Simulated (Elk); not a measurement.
Ca in Elk: convergence with k mesh

Crystal: Ca.

```
Ca
1.0
     0.00000    2.79420    2.79420
     2.79420    0.00000    2.79420
     2.79420    2.79420    0.00000
Ca
1
Direct
  0.00000 0.00000 0.00000
```

* Program: Elk 11.2.3 (patched build)
* Task: convergence study
* Functional: PBE
* Potentials or basis: APW+lo
* rgkmax: 8
* k mesh: 2 × 2 × 2
* Occupations: fermi-dirac, width 0.05 eV
* Spin: no spin polarisation

These are the settings of the first run; the series varies k mesh, with any setting tied to it.

Hardware: 4 threads of Arm Neoverse V1 (shared host).

```tsv
k mesh	energy less the tightest run, at zero smearing (meV/atom)	gap on the mesh (eV)	SCF cycles	CPU time (s)	peak memory (GiB)
2 × 2 × 2	393.47	0.193	15	3	0.08
3 × 3 × 3	35.86	0.775	15	3.3	0.08
4 × 4 × 4	-67.93	0.000	15	4.2	0.08
5 × 5 × 5	4.21	0.165	15	4.6	0.08
6 × 6 × 6	25.39	0.000	15	5.9	0.08
8 × 8 × 8	-1.06	0.000	15	8.7	0.08
10 × 10 × 10	-3.30	0.000	15	13	0.08
12 × 12 × 12	0.00	0.000	15	18	0.09
```

Against the tightest run, the gap on the mesh stays within 0.01 eV from 6 × 6 × 6 on. Not settled before the last step: the energy (to 1 meV/atom). Meshes of other sizes hit other points, so gaps and Fermi surfaces needn't settle smoothly. The tightest run that finished is the yardstick and may itself not be fully converged.
